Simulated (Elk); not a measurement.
# PbS (P-6m2) in Elk: a series of runs

Runs on PbS. Level: PBEsol. Tasks: band structure, equation of state.

Program: Elk 11.2.3 (patched build). These are calculated values, not measurements. Logs are shortened: lines on timing, memory, paths and dates and some standing lists are left out, and cuts for length are marked.

## Step 1: Starting point

The structure is hexagonal, space group P-6m2 (No. 187). Conventional cell: a = 4.090 Å, b = 4.090 Å, c = 3.788 Å, α = 90.00°, β = 90.00°, γ = 120.00°. Around Pb (site symmetry -6m2) lie 6 S at 3.03 Å. Around S (site symmetry -6m2) lie 6 Pb at 3.03 Å.

Measurements of this composition are mostly on another form, of space group No. 225.

## Step 2: Band structure, PBEsol

Input file elk.in:

```
tasks
  0
  21

xctype
  22

rgkmax
  8.0

gmaxvr
  14.0

lmaxapw
  10

lmaxo
  10

nrmtscf
  1.5

nempty
  8

epspot
  1e-06

epsengy
  1e-05

maxscl
  120

stype
  3

swidth
  0.001837466

tforce
  .true.

plot1d
  8 80
  0.0 0.0 0.0
  0.5 0.0 0.0
  0.3333333333 0.3333333333 0.0
  0.0 0.0 0.0
  0.0 0.0 0.5
  0.5 0.0 0.5
  0.3333333333 0.3333333333 0.5
  0.0 0.0 0.5

sppath
  './'

avec
  7.72840856038 0.00000000000 0.00000000000
  -3.86420428009 6.69299814415 0.00000000000
  0.00000000000 0.00000000000 7.15859814435

atoms
  2
  'Pb.in'
  1
  0.0000000000 0.0000000000 0.0000000000   0.000 0.000 0.000
  'S.in'
  1
  0.6666666667 0.3333333333 0.5000000000   0.000 0.000 0.000

ngridk
  8 8 7
```

Input file Pb.in:

```
 'Pb'                                       : spsymb
 'lead'                                     : spname
  -82.0000                                  : spzn
   377702.4943                              : spmass
  0.220863E-06    2.8000    53.2955    700    : rminsp, rmt, rmaxsp, nrmt
  24                                        : nstsp
   1   0   1   2.00000  T                   : nsp, lsp, ksp, occsp, spcore
   2   0   1   2.00000  T
   2   1   1   2.00000  T
   2   1   2   4.00000  T
   3   0   1   2.00000  T
   3   1   1   2.00000  T
   3   1   2   4.00000  T
   3   2   2   4.00000  T
   3   2   3   6.00000  T
   4   0   1   2.00000  T
   4   1   1   2.00000  T
   4   1   2   4.00000  T
   4   2   2   4.00000  T
   4   2   3   6.00000  T
   4   3   3   6.00000  T
   4   3   4   8.00000  T
   5   0   1   2.00000  T
   5   1   1   2.00000  T
   5   1   2   4.00000  T
   5   2   2   4.00000  F
   5   2   3   6.00000  F
   6   0   1   2.00000  F
   6   1   1   1.00000  F
   6   1   2   1.00000  F
   1                                        : apword
    0.1500   0  F                           : apwe0, apwdm, apwve
   0                                        : nlx
   5                                        : nlorb
   0   2                                    : lorbl, lorbord
    0.1500   0  F                           : lorbe0, lorbdm, lorbve
    0.1500   1  F
   1   2                                    : lorbl, lorbord
    0.1500   0  F                           : lorbe0, lorbdm, lorbve
    0.1500   1  F
   2   2                                    : lorbl, lorbord
    0.1500   0  F                           : lorbe0, lorbdm, lorbve
    0.1500   1  F
   2   2                                    : lorbl, lorbord
    0.1500   0  F                           : lorbe0, lorbdm, lorbve
   -0.7322   0  T
   0   2                                    : lorbl, lorbord
    0.1500   0  F                           : lorbe0, lorbdm, lorbve
   -0.4439   0  T
```

Input file S.in:

```
 'S'                                        : spsymb
 'sulphur'                                  : spname
  -16.0000                                  : spzn
   58450.91931                              : spmass
  0.500000E-06    2.2000    35.5775    400    : rminsp, rmt, rmaxsp, nrmt
   7                                        : nstsp
   1   0   1   2.00000  T                   : nsp, lsp, ksp, occsp, spcore
   2   0   1   2.00000  T
   2   1   1   2.00000  T
   2   1   2   4.00000  T
   3   0   1   2.00000  F
   3   1   1   2.00000  F
   3   1   2   2.00000  F
   1                                        : apword
    0.1500   0  F                           : apwe0, apwdm, apwve
   0                                        : nlx
  4    : nlorb
   0   2                                    : lorbl, lorbord
    0.1500   0  F                           : lorbe0, lorbdm, lorbve
    0.1500   1  F
   1   2                                    : lorbl, lorbord
    0.1500   0  F                           : lorbe0, lorbdm, lorbve
    0.1500   1  F
   0   2                                    : lorbl, lorbord
    0.1500   0  F                           : lorbe0, lorbdm, lorbve
   -0.6346   0  T
   2   2
    0.3000   0  F
    0.3000   1  F
```

Potentials or basis: APW+lo.

Command:

```sh
$ OMP_NUM_THREADS=2 elk
```

INFO.OUT:

```text
┌─────────────────────────┐
│ Elk code version 11.2.3 │
└─────────────────────────┘

All units are atomic (Hartree, Bohr, etc.)

┌─────────────────────────────────────────────────┐
│ Ground-state run starting from atomic densities │
└─────────────────────────────────────────────────┘

Lattice vectors :
   7.728408560       0.000000000       0.000000000
  -3.864204280       6.692998144       0.000000000
   0.000000000       0.000000000       7.158598144

Reciprocal lattice vectors :
  0.8129985958      0.4693849581      -0.000000000
   0.000000000      0.9387699162       0.000000000
   0.000000000      -0.000000000      0.8777116945

Unit cell volume      :    370.2872522
Brillouin zone volume :   0.6698859114

Muffin-tin inner radius fraction :   0.1000000000E-01

Nuclei treated as point charges

Species : 1 (Pb)
 parameters loaded from : Pb.in
 name : lead
 nuclear charge    :   -82.00000000
 electronic charge :    82.00000000
 atomic mass :    377702.4943
 muffin-tin radius :    2.800000000
 number of radial points in muffin-tin :   1049
 inner part over the whole radius :   0.9991470427E-02
 number on inner part of muffin-tin    :    761
 approximate nuclear radius :   0.1047603524E-03
 number of mesh points to nuclear radius :    412
 atomic positions (lattice), magnetic fields (Cartesian) :
  1 :   0.00000000  0.00000000  0.00000000    0.00000000  0.00000000  0.00000000

Species : 2 (S)
 parameters loaded from : S.in
 name : sulphur
 nuclear charge    :   -16.00000000
 electronic charge :    16.00000000
 atomic mass :    58450.91931
 muffin-tin radius :    2.200000000
 number of radial points in muffin-tin :    597
 inner part over the whole radius :   0.9945282708E-02
 number on inner part of muffin-tin    :    422
 approximate nuclear radius :   0.6195814986E-04
 number of mesh points to nuclear radius :    199
 atomic positions (lattice), magnetic fields (Cartesian) :
  1 :   0.66666667  0.33333333  0.50000000    0.00000000  0.00000000  0.00000000

Total number of atoms per unit cell :    2
Total muffin-tin volume :    136.5545607
 ratio of muffin-tin to unit cell volume :   0.3687800751

Spin treatment :
 spin-unpolarised

Number of Bravais lattice symmetries :   24
Number of crystal symmetries         :   12
Crystal has no inversion symmetry
Complex Hermitian eigensolver will be used

k-point grid :      8     8     7
k-point offset :    0.000000000       0.000000000       0.000000000
k-point set is reduced with full crystal symmetry group
Total number of k-points :       60

Muffin-tin radius times maximum |G+k| :    8.000000000
 using average radius
Maximum |G+k| for APW functions       :    3.200000000
Maximum (1/2)|G+k|²                   :    5.120000000
Maximum |G| for potential and density :    14.00000000
Constant for pseudocharge density :   10
 order of it for each species :   17  17
 order of it for pair densities of each species (exact exchange by exxq0 0: 21) :   16  10
Radial integration step length :    1

G-vector grid sizes :     35    35    32
Number of G-vectors :    17119

Maximum angular momentum used for
 APW functions            :   10
 outer part of muffin-tin :   10
 inner part of muffin-tin :    2

Total nuclear charge    :   -98.00000000
Total core charge       :    78.00000000
Total valence charge    :    20.00000000
Total excess charge     :    0.000000000
Total electronic charge :    98.00000000

Effective Wigner radius, rₛ :   0.9662170392

Number of empty states         :     16
Total number of valence states :     27
Total number of core states    :     78

Third-order local-orbitals added for an l without core states : T
Total number of local-orbitals :     30

Exchange-correlation functional :     22     0     0
 PBEsol, Phys. Rev. Lett. 100, 136406 (2008)
 gradient requirement :    1
 generalised gradient approximation (GGA)

Smearing type :    3
[... 16 lines left out ...]

Energies :
 Fermi                       :     0.40727976559632E-01
 sum of occupied eigenvalues :     -13176.963126800
 electron kinetic            :      24760.166448207
 core electron kinetic       :      24618.179521387
 Coulomb                     :     -45672.619522259
 Coulomb potential           :     -37394.859925561
 nuclear-nuclear             :     -1518.0226373053
 electron-nuclear            :     -50935.473504709
 Madelung                    :     -26975.189559479
 xc potential                :     -542.26964944564
 exchange                    :     -403.28891559597
 correlation                 :     -6.3746358340723
 electron entropic           :    -0.95136649268479E-07
 total energy                :     -21322.116625578

Density of states at Fermi energy :   0.2629866105E-02
 (states/Hartree/unit cell)

Estimated indirect band gap :   0.3554689678E-01
 from k-point 15 to k-point 60
Estimated direct band gap   :   0.7170952029E-01
 at k-point 46

Charges :
 core                        :    78.00000000
 valence                     :    20.00000000
 interstitial                :    3.299062552
 muffin-tins (core leakage)
  species : 1 (Pb)
   atom 1                    :    79.92157599     (  0.1231445449E-02)
  species : 2 (S)
   atom 1                    :    14.77936146     (  0.6825342055E-04)
 total in muffin-tins        :    94.70093745
 total calculated charge     :    97.99868988
 total charge                :    98.00000000
 error                       :   0.1310117336E-02

┌─────────────────┐
│ Loop number : 2 │
└─────────────────┘

Energies :
 Fermi                       :     0.41994279385020E-01
 sum of occupied eigenvalues :     -13176.933518123
 electron kinetic            :      24759.779858331
 core electron kinetic       :      24617.848901997
 Coulomb                     :     -45672.653350169
 Coulomb potential           :     -37394.751154869
 nuclear-nuclear             :     -1518.0226373053
 electron-nuclear            :     -50935.646376683
 Madelung                    :     -26975.277772735
 xc potential                :     -541.96222158476
 exchange                    :     -403.28831285129
 correlation                 :     -6.3747301001435
 electron entropic           :    -0.11427208580147E-06
 total energy                :     -21322.536534904

Density of states at Fermi energy :   0.3220276456E-02
 (states/Hartree/unit cell)

Estimated indirect band gap :   0.3479982888E-01
 from k-point 15 to k-point 60
Estimated direct band gap   :   0.7134983161E-01
 at k-point 46

Charges :
 core                        :    78.00000000
 valence                     :    20.00000000
 interstitial                :    3.302851357
 muffin-tins (core leakage)
  species : 1 (Pb)
   atom 1                    :    79.92642349     (  0.1230075275E-02)
  species : 2 (S)
   atom 1                    :    14.77072516     (  0.6831745412E-04)
 total in muffin-tins        :    94.69714864
 total calculated charge     :    97.99869121
 total charge                :    98.00000000
 error                       :   0.1308790996E-02

RMS change in Kohn-Sham potential (target) :   0.2344297073     (  0.1000000000E-05)
Absolute change in total energy (target)   :   0.4199093263     (  0.1000000000E-04)

[... 14 loops left out; their totals and residuals stand in TOTENERGY.OUT and RMSDVS.OUT ...]

┌──────────────────┐
│ Loop number : 17 │
└──────────────────┘

Energies :
 Fermi                       :     0.16843058130723
 sum of occupied eigenvalues :     -13168.086434436
 electron kinetic            :      24761.281335292
 core electron kinetic       :      24618.099578968
 Coulomb                     :     -45673.303350669
 Coulomb potential           :     -37390.004100876
 nuclear-nuclear             :     -1518.0226373053
 electron-nuclear            :     -50941.512051186
 Madelung                    :     -26978.301300231
 xc potential                :     -539.36366885257
 exchange                    :     -403.25433039425
 correlation                 :     -6.3786039181057
 electron entropic           :    -0.72748702994563E-04
 total energy                :     -21321.655022438

Density of states at Fermi energy :    6.836832834
 (states/Hartree/unit cell)

Estimated indirect band gap :   0.4719021438E-02
 from k-point 15 to k-point 60
Estimated direct band gap   :   0.5841503012E-01
 at k-point 46

Charges :
 core                        :    78.00000000
 valence                     :    20.00000000
 interstitial                :    3.429317549
 muffin-tins (core leakage)
  species : 1 (Pb)
   atom 1                    :    80.15704284     (  0.1171148605E-02)
  species : 2 (S)
   atom 1                    :    14.41363961     (  0.6858143625E-04)
 total in muffin-tins        :    94.57068245
 total calculated charge     :    97.99875079
 total charge                :    98.00000000
 error                       :   0.1249212731E-02

RMS change in Kohn-Sham potential (target) :   0.6181713514E-08 (  0.1000000000E-05)
Absolute change in total energy (target)   :   0.4941201041E-05 (  0.1000000000E-04)

Convergence targets achieved

┌──────────────────┐
│ Loop number : 18 │
└──────────────────┘

Energies :
 Fermi                       :     0.16843057799744
 sum of occupied eigenvalues :     -13168.086434791
 electron kinetic            :      24761.281334955
 core electron kinetic       :      24618.099578637
 Coulomb                     :     -45673.303350570
 Coulomb potential           :     -37390.004100783
 nuclear-nuclear             :     -1518.0226373053
 electron-nuclear            :     -50941.512051081
 Madelung                    :     -26978.301300179
 xc potential                :     -539.36366896281
 exchange                    :     -403.25433039143
 correlation                 :     -6.3786039180778
 electron entropic           :    -0.72748714483254E-04
 total energy                :     -21321.655022674

Density of states at Fermi energy :    6.836834269
 (states/Hartree/unit cell)

Estimated indirect band gap :   0.4719020018E-02
 from k-point 15 to k-point 60
Estimated direct band gap   :   0.5841502990E-01
 at k-point 46

Charges :
 core                        :    78.00000000
 valence                     :    20.00000000
 interstitial                :    3.429317548
 muffin-tins (core leakage)
  species : 1 (Pb)
   atom 1                    :    80.15704284     (  0.1171148608E-02)
  species : 2 (S)
   atom 1                    :    14.41363961     (  0.6858143390E-04)
 total in muffin-tins        :    94.57068245
 total calculated charge     :    97.99875079
 total charge                :    98.00000000
 error                       :   0.1249212731E-02

┌──────────────────────────────┐
│ Self-consistent loop stopped │
└──────────────────────────────┘

Warning : core states of species 1 leak from the muffin-tin :   0.1171148608E-02

Wrote STATE.OUT

Warning : forces can be off the total's slope at a low rgkmax or by a GGA

Forces :
 species :    1 (Pb)
  atom :    1
   Hellmann-Feynman          :    -0.00000000    0.00000000    0.00000000
   IBS                       :     0.00000000    0.00000000    0.00000000
   total force               :    -0.00000000    0.00000000    0.00000000
   total magnitude           :     0.00000000
 species :    2 (S)
  atom :    1
   Hellmann-Feynman          :    -0.00000000   -0.00000000    0.00000000
   IBS                       :     0.00000000    0.00000000    0.00000000
   total force               :     0.00000000    0.00000000    0.00000000
   total magnitude           :     0.00000000
```

Run time: 37 s. Hardware: 2 threads of Arm Neoverse V2, shared host; peak memory 0.15 GiB.

What came out:

```yaml
Free_energy: -580191.7902 eV
Band_gap_along_the_path: none (metal or under the smearing width)
```

Levels at the corners of the path, in eV from the Fermi level:
| point | band 8 | band 9 | band 10 | band 11 | band 12 | band 13 |
| --- | --- | --- | --- | --- | --- | --- |
| Γ | -2.12 | -1.63 | -1.63 | 3.45 | 3.45 | 5.20 |
| M | -2.66 | -1.79 | -1.12 | 1.93 | 3.93 | 5.29 |
| K | -4.12 | -0.97 | 0.18 | 1.83 | 3.52 | 3.81 |
| Γ | -2.12 | -1.63 | -1.63 | 3.45 | 3.45 | 5.20 |
| A | -1.04 | -1.04 | 0.07 | 0.84 | 3.87 | 3.87 |
| L | -4.06 | -4.02 | -1.37 | 2.12 | 2.76 | 2.77 |
| H | -4.09 | -3.93 | -2.27 | -0.37 | 4.20 | 5.85 |
| A | -1.04 | -1.04 | 0.07 | 0.84 | 3.87 | 3.87 |

Caveat: spin-orbit coupling is left out, which moves the levels of the heavy elements; some core charge leaks from the spheres.

(Part 1 of 2 ends here.)
